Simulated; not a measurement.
Sb: stiffness from a series of strains

```
CELL_PARAMETERS angstrom
3.36900 0.00000 0.00000
-1.68450 2.91764 0.00000
0.00000 0.00000 5.33000
ATOMIC_POSITIONS crystal
Sb 0.33333 0.66667 0.25000
Sb 0.66667 0.33333 0.75000
```

Atoms are numbered in the order listed.

The conventional cell has a = 3.369 Å, b = 3.369 Å, c = 5.330 Å, α = 90.00°, β = 90.00°, γ = 120.00°. Sb (atom 1) has 12 Sb at 3.30 to 3.37 Å as nearest neighbours.

The cell is COD entry 1539203, as deposited and not checked against the literature; nothing was relaxed.

Spin–orbit coupling is left out, though it moves levels of the heavy atoms by tenths of an eV or more.

Method: DFT, PBE, all-electron LAPW, scalar-relativistic.

The runs use a Γ-centred 12×12×7 k mesh, Fermi–Dirac smearing of 0.05 eV, basis error target 0.5 meV/atom, no spin polarisation.

The strain is applied along the Cartesian axes of the cell as listed (the other components stay zero). Fractional coordinates are held (clamped ions).

σ is the change of stress from the unstrained cell, whose pressure is 3.03 GPa (positive in compression); in σ tension is positive, so slopes are stress–strain coefficients at that pressure. In a metal the k mesh adds noise.

Only quantities that a quadratic follows smoothly over the whole series are listed; rougher ones are left out.

```
εxx = εyy  σzz (GPa)  σxx (GPa)
  -0.0300      -4.90      -4.94
  -0.0100      -1.54      -1.51
   0.0000       0.00       0.00
   0.0100       1.18       1.52
   0.0200       2.10       2.98
   0.0300       2.91       4.29
```

Fit the series and read off the stiffness at zero strain.

Least-squares fits y = p0 + p1 x + p2 x² to the rows give σzz (GPa): p1 = 130, p2 = -1100; σxx (GPa): p1 = 154, p2 = -390. So C13 + C23 = 130 GPa and C11 + C12 = 154 GPa, for these axes.

One run, at εxx = εyy = -0.0200, is withheld. Predict its row.

The fits give -3.09, -3.20; the run gave -3.28, -3.09.

Time and hardware: 7 timed runs behind this (inputs of 2 atoms) needed 9.2 to 31 s of wall time each (median 9.8 s), on one thread of AMD EPYC 7R13 (Zen 3) or Intel Xeon 6975P-C (Granite Rapids). Launch command of the longest: `dft run input.yaml --threads 1 --pin off --max-ram 2048MiB --backend cpu --events-out ev --progress --plain --runs-dir out`. The hosts were shared, so the times are rough. The program was a development build.
